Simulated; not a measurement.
Run, CaMg2As2

input.yaml

```yaml
crystal:
  lattice:
    - [2.162445, 3.745465, 0.0]
    - [-2.162445, 3.745465, 0.0]
    - [0.0, 0.0, 7.105177]
  atoms:
    - { symbol: Ca, position: [0.0, 0.0, 0.0] }
    - { symbol: Mg, position: [0.3333, 0.3334, 0.6342] }
    - { symbol: Mg, position: [0.6667, 0.6666, 0.3658] }
    - { symbol: As, position: [0.3333, 0.3334, 0.2507] }
    - { symbol: As, position: [0.6667, 0.6666, 0.7493] }
  symmetry: { tolerance: 0.0003 }
kpoints:
  mp_grid: { grid: [7, 7, 4], shift: [0, 0, 0] }
  band_path:
    path:
      - [0.0, 0.0, 0.0]
      - [0.50000003, 3.0e-08, 0.0]
      - [0.66666669, 0.33333336, 0.0]
      - [0.0, 0.0, 0.0]
      - [0.0, 0.0, 0.5]
      - [0.50000003, 3.0e-08, 0.5]
      - [0.66666669, 0.33333336, 0.5]
      - [0.0, 0.0, 0.5]
      - [0.50000003, 3.0e-08, 0.5]
      - [0.50000003, 3.0e-08, 0.0]
      - [0.66666669, 0.33333336, 0.5]
    npoints: 6
magnetization:
  spin_polarized: false
scf:
  occupations: { method: gaussian, width: 0.028 }
  lower_state_search: "off"
  max_iter: 200
hamiltonian:
  pseudopotentials: { kind: paw }
  xc: pbesol
basis:
  ecutwfc: 420
  fft_grid_basis: typed
output:
  forces: true
  stress: true
  eigenvalues: true
  bader: true
  populations: true
  elf: true
  write_potential: true
  volumetric_format: npy
  dos:
    e_range: [-12, 8]
    de: 0.05
    projected: { site_lists: { As: [As], Ca: [Ca], Mg: [Mg] } }
checkpoint:
  read: saved_state
```

The saved state is an earlier solution for the same cell, perhaps on another mesh. 

Excerpt of what it printed:

```
Warning: the atoms were moved onto the symmetric positions of the space group found under crystal.symmetry.tolerance 3.0e-4 (fractional; no operation is sought that the atoms, as they stand in a round, miss by more than twice it, and no atom is moved by as much as it), and the run uses the moved positions.
Pseudopotentials: kind: paw
Pseudopotential: Ca, paw, valence charge 10, recommended cutoff 420 eV (normal), Ca.paw
Pseudopotential: Mg, paw, valence charge 10, recommended cutoff 420 eV (normal), Mg.paw
Pseudopotential: As, paw, valence charge 15, recommended cutoff 420 eV (normal), As.paw
Functional definition: PBEsol
  exchange = pbesol_x
  correlation = pbesol_c
Crystal: 5 atoms, lattice volume = 115.095 Å³
Basis set: ecut = 420 eV, 2249 PW (Γ), exchange–correlation on 60×60×96 points (8 copies of the dense FFT grid, shifted against one another)
Bands: 36, of which v1, the nominal top of the filled ones, is band 30 counted from 1 (29 counted from 0)
Symmetry: 12 space group operations
Space group: P-3m1 (ITA 164), of the structure as read, at distance tolerance 1.5e-3 Å
k-points: 28 of 196
Initial density: read from a saved state, or passed on in memory by an earlier SCF of this step, an earlier step, the calling program or the single point that the run made first
Functional: x = pbesol(κ = 0.804, μ = 0.1235), c = pbesol(β = 0.046)
SCF iter   1: F=—  Δρ=3.40e-4  dr2=1.14e-4
SCF iter   2: F=—  Δρ=1.95e-4  dr2=3.57e-5
SCF iter   3: F=—  Δρ=4.93e-5  dr2=3.96e-6
SCF iter   4: F=—  Δρ=1.56e-5  dr2=5.41e-7
SCF iter   5: F=-15248.5961 eV  Δρ=6.94e-6  dr2=6.41e-8
Free energy (F): -15248.5961 eV
Harris-Foulkes:  -15248.5961 eV  (|F-HF|=3.49e-8)
Internal energy: -15248.5961 eV  (E = F + TS)
E sigma→0 (E₀):  -15248.5961 eV
Fermi energy:    7.9120 eV
--- Per-component energies (eV) ---
  E_band       = -1326.1738
  E_kinetic    = 638.6048
  E_local      = -7767.4212  (includes V_loc(G=0)·N_el)
  E_nonlocal   = -1079.8889
  E_hartree    = 3472.4884
  E_xc         = -352.4590
  E_vxc        = -405.8195  (∫ρ·V_xc dr)
  E_paw        = -4985.5063  (= ΣΔE_a)
  E_vpaw       = 343.3814  (= ΣTr[D̂ρ^β])
  E_aug_tail   = 0.0000  (compensation charges beyond the density's cutoff)
  E_ewald      = -5176.5834
  E_core_change = 2.1694  (= ΣΔE_core)
  E_smearing   =  0.0000  (= −TS)
--- Stress (GPa, compression-positive) ---
        0.1368       0.0000       0.0000
        0.0000       0.1368       0.0000
        0.0000       0.0000      -0.4697
  P = ⅓ Tr σ = -0.0654 GPa (-0.654 kbar)
--- Löwdin populations: 5 sites ---
  site symbol       q [e]
     0     Ca      8.4479
     1     Mg      8.6654
     2     Mg      8.6654
     3     As     16.7995
     4     As     16.7995
  spilling = 0.0104 (of n_electrons = 60.0000)
--- Bader charges: 5 sites ---
  site symbol  charge [e]  shift [e]
     0     Ca      1.3854     0.0000
     1     Mg      1.5232     0.0006
     2     Mg      1.5232     0.0006
     3     As     -2.2159     0.0006
     4     As     -2.2160     0.0006
```

Origin: a database entry at a rescaled volume.

The run behind this (5 atoms in its input) took 39 s on one thread (processor not recorded). The program was a development build.
